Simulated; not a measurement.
# Two self-consistent states of NiCl2

Aim: solve NiCl2 (a database structure at a slightly changed volume) from each of its saved states, at one geometry and mesh, and see which is lowest and how they differ.

Computed, not measured: unnamed code, DFT, r2SCAN, plane waves, PAW.

## 1. The system as given

It takes space group R-3m (No. 166, trigonal). The conventional cell has a = 3.441 Å, b = 3.441 Å, c = 17.188 Å, α = 90.00°, β = 90.00°, γ = 120.00°. Around Ni (site symmetry -3m) lie 6 Cl at 2.40 Å. Cl (site symmetry 3m) is surrounded by 3 Ni at 2.40 Å.

Its coordinates follow in the input file.

The states: A, Ni1 up, Ni2 up (collinear spin); B, Ni1 up, Ni2 down (collinear spin). Each run reads its own saved solution as saved_state.

## 2. Run from state A

Contents of input.yaml:

```yaml
crystal:
  lattice:
    - [0.0, 1.98641645, 11.45865115]
    - [3.44055879, 0.0, 0.0]
    - [0.0, -1.98640657, 5.72932557]
  atoms:
    - { symbol: Ni, position: [0.0, 0.0, 0.0] }
    - { symbol: Ni, position: [0.5, 0.5, 0.0] }
    - { symbol: Cl, position: [0.2551, 0.0, 0.2551] }
    - { symbol: Cl, position: [0.7551, 0.5, 0.2551] }
    - { symbol: Cl, position: [0.2449, 0.5, 0.7449] }
    - { symbol: Cl, position: [0.7449, 0.0, 0.7449] }
kpoints:
  mp_grid: { grid: [3, 5, 6], shift: [0, 0, 0] }
  band_path:
    path:
      - [0.0, 0.0, 0.0]
      - [1.0, 0.0, 0.5]
      - [1.0, 0.62659736, 0.5]
      - [0.31329874, 0.68670088, 0.18670116]
      - [0.50000068, 0.49999978, 1.6e-07]
      - [0.0, 0.0, 0.0]
      - [0.0, 0.68670088, 0.0]
      - [0.65664937, 0.65664912, 0.34335058]
      - [0.49999932, 0.49999978, 0.49999984]
      - [0.0, 0.0, 0.0]
    npoints: 6
magnetization:
  spin_polarized: true
scf:
  occupations: { method: fermi_dirac, width: 0.0109 }
  lower_state_search: "off"
  max_iter: 200
hamiltonian:
  pseudopotentials: { kind: paw }
  xc: r2scan
basis:
  ecutwfc: 500
  fft_grid_basis: typed
output:
  forces: true
  stress: true
  eigenvalues: true
  bader: true
  populations: true
  elf: true
  write_potential: true
  volumetric_format: npy
  dos:
    e_range: [-12, 8]
    de: 0.05
    projected: { site_lists: { Cl: [Cl], Ni: [Ni] } }
  write_density: true
checkpoint:
  read: saved_state
```

Launch:

```console
$ dft run input.yaml --threads 1 --pin off --max-ram 2560MiB --backend cpu --events-out ev --progress --plain --runs-dir out
```

Log, cut to the lines that bear on the results:

```text
Warning: RAYON_NUM_THREADS=1 ignored (pool sized by the plan → 1); use --threads N
band count auto-derived: 40 (N_el = 64.0; filled up to band 32; 39 by the electrons, moments and atoms)
[...]
Pseudopotentials: kind: paw
Pseudopotential: Ni, paw, valence charge 18, recommended cutoff 500 eV (meta_gga), Ni.paw
Pseudopotential: Cl, paw, valence charge 7, recommended cutoff 500 eV (meta_gga), Cl.paw
Functional definition: r2SCAN
[...]
Crystal: 6 atoms, lattice volume = 117.469 Å³
Basis set: ecut = 500 eV, 2989 PW (Γ), exchange–correlation on 360×108×180 points (64 copies of the dense FFT grid, shifted against one another)
Bands: 40, of which v1, the nominal top of the filled ones, is band 32 counted from 1 (31 counted from 0)
Symmetry: 8 space group operations
Space group: R-3m (ITA 166), of the structure as read, at distance tolerance 4.9e-5 Å
k-points: 30 of 90
[...]
SCF iter   1: F=-16030.933007 eV  HF=-16028.749464 eV  |F-HF|=2.18e0  |Δ(HF+E_count)|=         —  Δρ=2.73e-2 (↑7.44e-3 ↓2.73e-2)  dr2=4.37e-2  dr2_τ=1.22e-2  dr2_m=2.63e-1  M=4.000 μB ∫|m|=4.170 μB  β_m=0.30  ethr=6.73e-5  ⟨swp⟩=2.5  Hψ=14293  notcnv=0
[...]
spin=Collinear: Resta preconditioning applied to the charge; magnetization (m = ρ↑ − ρ↓) channel mixes plain (no charge-response kernel on spin).
[...]
Free energy (F): -16031.049460 eV
[...]
E sigma→0 (E₀):  -16031.049460 eV
Fermi energy:    6.160522 eV
[...]
--- Forces (eV/Å), atoms counted from 1 ---
  atom   1  Ni     0.00000000     0.00000000     0.00000000
  atom   2  Ni     0.00000000     0.00000000     0.00000000
  atom   3  Cl     0.00000000    -0.00017753     0.23462618
  atom   4  Cl     0.00000000    -0.00017753     0.23462618
  atom   5  Cl     0.00000000     0.00017753    -0.23462618
  atom   6  Cl     0.00000000     0.00017753    -0.23462618
[...]
--- Stress (GPa, compression-positive) ---
        0.752473       0.000000       0.000000
        0.000000       0.734001       0.001642
        0.000000       0.001463      -0.240794
  P = ⅓ Tr σ = 0.4152 GPa (4.152 kbar)
--- Band table (eV; the first three rows and the last of 60) ---
[...]
--- Löwdin populations: 6 sites ---
  site symbol       q [e]    m [muB]
     0     Ni     16.9573     1.5396
     1     Ni     16.9573     1.5396
     2     Cl      7.4402     0.2347
     3     Cl      7.4402     0.2347
     4     Cl      7.4402     0.2347
     5     Cl      7.4402     0.2347
  spilling = 0.005072 (of n_electrons = 64.000000)
--- Bader charges: 6 sites ---
  site symbol  charge [e]  shift [e]    m [muB]
     0     Ni      1.1148     0.0002     1.5894
     1     Ni      1.1148     0.0002     1.5894
     2     Cl     -0.5574     0.0001     0.2053
     3     Cl     -0.5574     0.0001     0.2053
     4     Cl     -0.5574     0.0001     0.2053
     5     Cl     -0.5574     0.0001     0.2053
  estimated error of the sums over rays = 2.5e-4 e
```

It took 8.2 min on 1 thread of an x86-64 CPU, shared host; peak memory 1.1 GiB.

## 3. What state A looks like

Counts of states in windows (eV from the Fermi level; tetrahedra), total and projected:

| from | to | total | up | down | Cl p | Ni d |
| --- | --- | --- | --- | --- | --- | --- |
| -7.0 | -6.0 | 1.49 | 1.15 | 0.35 | 1.07 | 0.19 |
| -6.0 | -5.0 | 8.12 | 5.11 | 3.02 | 5.18 | 2.38 |
| -5.0 | -4.0 | 4.83 | 2.79 | 2.04 | 3.36 | 1.30 |
| -4.0 | -3.0 | 8.68 | 3.64 | 5.04 | 5.79 | 2.73 |
| -3.0 | -2.0 | 8.87 | 5.31 | 3.56 | 3.12 | 5.65 |
| -2.0 | -1.0 | 8.01 | 4.00 | 4.00 | 3.43 | 4.51 |
| -1.0 | 0.0 | 0.00 | 0.00 | 0.00 | 0.00 | 0.00 |
| 0.0 | 1.0 | 0.00 | 0.00 | 0.00 | 0.00 | 0.00 |
| 1.0 | 2.0 | 4.00 | 0.00 | 4.00 | 0.87 | 3.04 |
| 2.0 | 3.0 | 0.00 | 0.00 | 0.00 | 0.00 | 0.00 |
| 3.0 | 4.0 | 0.00 | 0.00 | 0.00 | 0.00 | 0.00 |
| 4.0 | 5.0 | 0.04 | 0.04 | 0.00 | 0.01 | 0.00 |

On the mesh the valence top lies at -1.10 eV and the conduction bottom at 1.11 eV on this scale.

Gathered by element (positive charge: electrons given up): Löwdin charges also hold the electrons that the projection spills.

| element | atoms | Bader charge (e) | Bader volume (Å³) | Löwdin charge (e) | Bader moment, size (μB) |
| --- | --- | --- | --- | --- | --- |
| Ni | 2 | +1.11 | 9.9 | +1.04 | 1.59 |
| Cl | 4 | -0.56 | 24.4 | -0.44 | 0.21 |

The Löwdin projection spills 0.5 % of the electrons and depends on the orbitals chosen; where it disagrees with Bader's partition, neither is an observable.

The main site moments: Ni1 up, Ni2 up.

## 4. State B: the run

Edit input.yaml of step 2 so:

```diff
@@ -6,4 +6,4 @@
   atoms:
-    - { symbol: Ni, position: [0.0, 0.0, 0.0] }
-    - { symbol: Ni, position: [0.5, 0.5, 0.0] }
+    - { symbol: Ni, position: [0.0, 0.0, 0.0], spin: 2.0 }
+    - { symbol: Ni, position: [0.5, 0.5, 0.0], spin: -2.0 }
     - { symbol: Cl, position: [0.2551, 0.0, 0.2551] }
@@ -14,15 +14,2 @@
   mp_grid: { grid: [3, 5, 6], shift: [0, 0, 0] }
-  band_path:
-    path:
-      - [0.0, 0.0, 0.0]
-      - [1.0, 0.0, 0.5]
-      - [1.0, 0.62659736, 0.5]
-      - [0.31329874, 0.68670088, 0.18670116]
-      - [0.50000068, 0.49999978, 1.6e-07]
-      - [0.0, 0.0, 0.0]
-      - [0.0, 0.68670088, 0.0]
-      - [0.65664937, 0.65664912, 0.34335058]
-      - [0.49999932, 0.49999978, 0.49999984]
-      - [0.0, 0.0, 0.0]
-    npoints: 6
 magnetization:
```

Launch:

```console
$ dft run input.yaml --threads 1 --pin off --max-ram 2560MiB --backend cpu --events-out ev --progress --plain --runs-dir out
```

Log, cut to the lines that bear on the results:

```text
Warning: RAYON_NUM_THREADS=1 ignored (pool sized by the plan → 1); use --threads N
[...]
[... 4 set-up lines as earlier in the session ...]
[...]
Crystal: 6 atoms, lattice volume = 117.469 Å³
Basis set: ecut = 500 eV, 2989 PW (Γ), exchange–correlation on 360×108×180 points (64 copies of the dense FFT grid, shifted against one another)
Bands: 41, of which v1, the nominal top of the filled ones, is band 32 counted from 1 (31 counted from 0)
Symmetry: 4 space group operations
Space group: P2/m (ITA 10), of the structure as read, at distance tolerance 4.9e-5 Å
Magnetic group: BNS 10.49 (UNI 56), of the structure as read, at distance tolerance 4.9e-5 Å
k-points: 30 of 90
[...]
  atom   6  Cl     0.00000000    -0.00358403    -0.20773334
[...]
--- Stress (GPa, compression-positive) ---
        0.895124       0.000000       0.000000
        0.000000       0.840310      -0.024394
        0.000000      -0.024897      -0.053061
  P = ⅓ Tr σ = 0.5608 GPa (5.608 kbar)
--- Band table (eV; the first three rows and the last of 60) ---
[...]
--- Löwdin populations: 6 sites ---
  site symbol       q [e]    m [muB]
     0     Ni     16.9503     1.5509
     1     Ni     16.9503    -1.5509
     2     Cl      7.4436    -0.0794
     3     Cl      7.4436     0.0794
     4     Cl      7.4436     0.0794
     5     Cl      7.4436    -0.0794
  spilling = 0.005077 (of n_electrons = 64.000000)
--- Bader charges: 6 sites ---
  site symbol  charge [e]  shift [e]    m [muB]
     0     Ni      1.1202     0.0001     1.5982
     1     Ni      1.1202     0.0001    -1.5982
     2     Cl     -0.5601     0.0001    -0.0706
     3     Cl     -0.5601     0.0001     0.0706
     4     Cl     -0.5601     0.0001     0.0706
     5     Cl     -0.5601     0.0001    -0.0706
  estimated error of the sums over rays = 2.5e-4 e
```

Wall time 10 min (1 thread of an x86-64 CPU, shared host); peak memory 1.1 GiB.

## 5. What state B looks like

States per cell by energy window, from dos.tsv and pdos.tsv (tetrahedra; eV from the Fermi level):

| from | to | total | up | down | Cl p | Ni d |
| --- | --- | --- | --- | --- | --- | --- |
| -7.0 | -6.0 | 1.57 | 0.78 | 0.78 | 1.12 | 0.19 |
| -6.0 | -5.0 | 8.32 | 4.17 | 4.17 | 5.15 | 2.63 |
| -5.0 | -4.0 | 5.06 | 2.53 | 2.53 | 3.54 | 1.35 |
| -4.0 | -3.0 | 8.00 | 4.00 | 4.00 | 5.59 | 2.24 |
| -3.0 | -2.0 | 9.45 | 4.72 | 4.72 | 3.29 | 6.03 |
| -2.0 | -1.0 | 7.61 | 3.80 | 3.80 | 3.26 | 4.28 |
| -1.0 | 0.0 | 0.00 | 0.00 | 0.00 | 0.00 | 0.00 |
| 0.0 | 1.0 | 0.00 | 0.00 | 0.00 | 0.00 | 0.00 |
| 1.0 | 2.0 | 3.99 | 2.00 | 2.00 | 0.86 | 3.05 |
| 2.0 | 3.0 | 0.00 | 0.00 | 0.00 | 0.00 | 0.00 |
| 3.0 | 4.0 | 0.00 | 0.00 | 0.00 | 0.00 | 0.00 |
| 4.0 | 5.0 | 0.05 | 0.02 | 0.02 | 0.01 | 0.00 |

On the mesh the valence top lies at -1.08 eV and the conduction bottom at 1.10 eV on this scale.

Gathered by element (positive charge: electrons given up): Löwdin charges also hold the electrons that the projection spills.

| element | atoms | Bader charge (e) | Bader volume (Å³) | Löwdin charge (e) | Bader moment, size (μB) |
| --- | --- | --- | --- | --- | --- |
| Ni | 2 | +1.12 | 9.9 | +1.05 | 1.60 |
| Cl | 4 | -0.56 | 24.4 | -0.44 | 0.07 |

The Löwdin projection spills 0.5 % of the electrons and depends on the orbitals chosen; where it disagrees with Bader's partition, neither is an observable.

The main site moments: Ni1 up, Ni2 down.

## 6. Comparison

| state | free energy (meV/atom) | largest site moment (μB) | size of the net moment (μB/cell) | gap (eV) | pressure (GPa) | largest force (eV/Å) | SCF cycles |
| --- | --- | --- | --- | --- | --- | --- | --- |
| A | 0.0 | 1.59 | 4.00 | 2.21 | 0.4 | 0.23 | 10 |
| B | 7.4 | 1.60 | 0.00 | 2.18 | 0.6 | 0.21 | 15 |

State A lies lowest, 7.4 meV per atom under state B. Every run converged, so convergence alone does not show that a state is the lowest.

Limits of this run: gaps of Fe, Co and Ni magnets can come out low on these datasets.
